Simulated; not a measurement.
The system is SnSb (Stistaite).

```xyz
2
Lattice="2.1534 1.2433 3.5737 -2.1534 1.2433 3.5737 0.0000 -2.4865 3.5737" Properties=species:S:1:pos:R:3 pbc="T T T"
Sb    0.0000    0.0000    5.3606
Sn    0.0000    0.0000    0.0000
```

| Item | Value |
| --- | --- |
| Program | unnamed code |
| Task | relaxation of cell and atoms |
| Functional | RPBE |
| Dispersion | D3(BJ) |
| Potentials or basis | all-electron LAPW, scalar-relativistic |
| Basis error allowed | 0.001 eV/atom |
| k mesh | 8 × 8 × 8 |
| Occupations | fermi-dirac, width 0.05 eV |
| Spin | no spin polarisation |

At the start: volume 28.70 Å³/atom.

**Question.** Where does the relaxation end?

**Answer.** Over 6 steps the energy falls by 277.1 meV/atom and the volume is 23.28 Å³/atom (-18.9 %); space group Fm-3m (No. 225, to 0.05 Å).

Step by step:
```
step  energy change (eV)  largest force (eV/Å)  volume (Å³)
   1              0.0000                0.0000        57.41
   2             -0.4909                0.0000        49.74
   3             -0.5340                0.0000        44.92
   4             -0.5538                0.0000        46.76
   5             -0.5541                0.0000        46.56
   6             -0.5542                0.0000        46.56
```

Final structure:
```yaml
crystal:
  lattice:
    - [2.01808, 1.16514, 3.30026]
    - [-2.01808, 1.16514, 3.30026]
    - [0.00000, -2.33028, 3.30026]
  atoms:
    - { symbol: Sb, position: [0.50000, 0.50000, 0.50000] }
    - { symbol: Sn, position: [0.00000, 0.00000, 0.00000] }
```

Caveat: the volume moved by over 15 %; the volume moved by -19 % from the deposited cell, more than functionals usually miss.

The RPBE+D3(BJ) cell relaxation behind this (2 atoms in its input) took 69 s of wall time on one thread of Arm Neoverse V1, with a peak memory of 0.44 GiB. Command: `dft run input.yaml --threads 1 --pin off --max-ram 3072MiB --backend cpu --events-out ev --progress --plain --runs-dir out`. The host was shared, so the time is rough. The program was a development build.
